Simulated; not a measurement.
Crystal: TePd.

```
Te Pd
1.0
     4.15210    0.00000    0.00000
    -2.07605    3.59582    0.00000
     0.00000    0.00000    5.67190
Te Pd
2 2
Direct
  0.66667 0.33333 0.75000
  0.33333 0.66667 0.25000
  0.00000 0.00000 0.50000
  0.00000 0.00000 0.00000
```

Below is the output of the program for this cell. Logs are shortened: lines on timing, memory, paths and dates and some standing lists are left out, and cuts for length are marked.

```text
Warning: RAYON_NUM_THREADS=2 ignored (pool sized by the plan → 2); use --threads N
hamiltonian.pseudopotentials.datasets: crystal makes datasets for this crystal and solves the spheres of its atoms anew in each pass: cutoff 260.0 eV, the density's 1040.0 eV; for an error of 0.50 meV an atom under PBE, 2.0 meV for the cell; an energy difference from a run of another recipe may be off by several times the error for the cell, under r2SCAN by more, where some 0.1 meV an atom stays at smaller errors; Pd in spheres of 1.376 Å, 10 of its electrons in bands, 8 on its site; Te in spheres of 1.376 Å, 6 of its electrons in bands, 10 on its site; only band paths and densities of states list, in semicore columns, the levels of the semicore shells that are solved separately: 4s of Pd, 4p of Pd, 4d of Te
band count auto-derived: 21 (N_el = 32.0; filled up to band 16; 20 by the electrons, moments and atoms)
Engine: dft, aarch64-unknown-linux-gnu
Pseudopotentials: kind: all_electron
Pseudopotential: Te, paw, valence charge 16, recommended cutoff 260 eV (normal), crystal/all_electron/pbesol/scalar/gaussian/Te, Koelling and Harmon's equation, gaussian nucleus
Pseudopotential: Pd, paw, valence charge 18, recommended cutoff 260 eV (normal), crystal/all_electron/pbesol/scalar/gaussian/Pd, Koelling and Harmon's equation, gaussian nucleus
Functional definition: PBEsol
  exchange = pbesol_x
  correlation = pbesol_c
Crystal: 4 atoms, lattice volume = 84.683 Å³
Basis set: ecut = 260 eV, 795 PW (Γ), exchange–correlation on 48×48×60 points (8 copies of the dense FFT grid, shifted against one another)
Bands: 21, of which v1, the nominal top of the filled ones, is band 16 counted from 1 (15 counted from 0)
Symmetry: 24 space group operations
Space group: P63/mmc (ITA 194), of the structure as read, at distance tolerance 4.4e-5 Å
k-points: 24 of 245
Non-local potential: Te, projectors of the file, l = 0: 1, l = 1: 1
Non-local potential: Pd, projectors of the file, l = 0: 1, l = 1: 1, l = 2: 2
PAW form: soft (Blöchl's): semilocal exchange-correlation on the pseudo side does not see the compensation charge
PAW one-centre angular grid: Te, 110 points (default); XC on its mesh's 1857 points in the sphere
PAW one-centre angular grid: Pd, 590 points (default); XC on its mesh's 1877 points in the sphere
Initial density: superposition of atomic densities (neutral atoms: chi_scale 0, normalization atom)
Initial wavefunctions: pseudopotential atomic-orbital guess
Functional: x = pbesol(κ = 0.804, μ = 0.12345679012345678), c = pbesol(β = 0.046)
iter 1 solved again at ethr=5.33e-3 eV; its pass at ethr=1.00e-1 eV (dr2=1.71e0 eV) is discarded
[... 22 lines left out ...]
Past the cutoff: the bands carry plane waves up to 1.75 times it, of which those up to 1.5 times it add -0.000208 eV an atom, each by itself; the spheres take 0.000256 eV an atom off the energy for waves past 1.75 times it
By the cutoff:   a pressure is off by up to 0.007 GPa (1.2 times the spheres' own share and the shells' term, over an atom's volume, and 0.004 GPa: a bound that held against runs at twice the plane waves)
Past the cutoffs: a stress includes 0.0010 GPa for waves and charges beyond them, in addition to the slope of what the spheres take
In the spheres:  the bands' charges fall short by 1.0e-7 e at most (sound up to 1e-3), those of shells solved beside the bands by 3.4e-7 e (sound up to 5e-4)
Fermi energy:    17.051352 eV
--- Per-component energies (eV) ---
  E_band       = 401.855233
  E_kinetic    = 439.206736
  E_local      = -5870.380464  (includes V_loc(G=0)·N_el)
  E_nonlocal   = 458.373751
  E_hartree    = 3014.771349
  E_xc         = -330.575508
  E_vxc        = -361.058896  (∫ρ·V_xc dr)
  E_paw        = -652217.563882  (= ΣΔE_a)
  E_vpaw       = -19156.728873  (= ΣTr[D̂ρ^β])
  E_ewald      = -8451.126206
  E_smearing   = -0.017650  (= −TS)
  E_closure    = 18862.909170  (closes the sum)
  Σ components = -644094.402704   (vs F -644094.402704, Δ=0.00e0)
  The terms above E_closure are by the made datasets' own strengths, without shells solved beside the bands.
--- Forces (eV/Å), atoms counted from 1 ---
  atom   1  Te    -0.00000000    -0.00000000     0.00000000
  atom   2  Te     0.00000000     0.00000000    -0.00000000
  atom   3  Pd     0.00000000     0.00000000     0.00000000
  atom   4  Pd    -0.00000000     0.00000000    -0.00000000
  max |Σ_I F_I| component: 2.78e-17 eV/Å
--- Stress (GPa, compression-positive) ---
       -0.412693      -0.000000      -0.000000
        0.000000      -0.412693      -0.000000
       -0.000000      -0.000000      -1.288526
  P = ⅓ Tr σ = -0.7046 GPa (-7.046 kbar)
  It holds what live shells' own plane waves past their cutoff add
--- Band table (eV; the first three rows and the last of 24) ---
  k-point 0: bands = ["3.5037", "5.8873", "10.4673", "11.5543", "11.5543", "12.4935", "13.3240", "13.3240", "13.7809", "13.7809", "14.8306", "14.8306", "15.9133", "15.9133", "16.7354", "17.5041", "18.8024", "18.8024", "19.3015"]
  k-point 1: bands = ["3.6581", "5.5156", "11.0238", "11.6940", "11.6940", "12.6610", "13.4211", "13.4211", "13.4262", "13.4262", "14.5261", "14.5261", "16.2094", "16.5076", "16.5076", "16.6001", "18.6635", "18.6635", "19.8281"]
  k-point 2: bands = ["4.1045", "4.7803", "12.0997", "12.0997", "12.1988", "12.7226", "12.7226", "12.8950", "13.7093", "13.7093", "14.1052", "14.1052", "15.3458", "15.3483", "17.4449", "17.4449", "18.2149", "18.2149", "20.9123"]
  k-point 23: bands = ["5.1858", "5.2763", "11.0421", "11.1997", "11.7355", "12.2775", "12.6531", "12.9303", "13.7045", "14.0297", "14.0919", "14.3149", "14.5411", "14.6850", "15.0629", "15.3590", "18.3774", "18.9892", "21.9264"]
```

Q: Write the input and the command behind it.

A: Density of states with PBEsol, no spin polarisation. The files as run (others can give the same):

input.yaml
```yaml
crystal:
  lattice:
    - [4.1521, 0.0, 0.0]
    - [-2.07605, 3.5958240791, 0.0]
    - [0.0, 0.0, 5.6719]
  atoms:
    - { symbol: Te, position: [0.6666666667, 0.3333333333, 0.75] }
    - { symbol: Te, position: [0.3333333333, 0.6666666667, 0.25] }
    - { symbol: Pd, position: [0.0, 0.0, 0.5] }
    - { symbol: Pd, position: [0.0, 0.0, 0.0] }
kpoints:
  mp_grid: { grid: [7, 7, 5] }
scf:
  occupations: { method: fermi_dirac, width: 0.05 }
hamiltonian:
  xc: pbesol
  pseudopotentials: { kind: all_electron, datasets: crystal }
output:
  forces: true
  stress: true
  eigenvalues: true
  dos: { projected: false, de: 0.1, e_range: [-14, 10] }
  elf: true
  volumetric_format: npy
```

Potentials or basis: all-electron PAW datasets made for the crystal.
Launch:
```console
$ dft run input.yaml --threads 2 --pin off --max-ram 8192MiB --backend cpu --events-out ev --progress --plain --runs-dir out
```

Caveat: the program warned that the printed levels may be off, so bands, gaps and densities of states are rough.

Timing: the run behind this (4 atoms in its input) took 6.8 s (wall time) on 2 threads of Arm Neoverse V2, with a peak memory of 0.59 GiB. The host was shared, and the program was a development build.
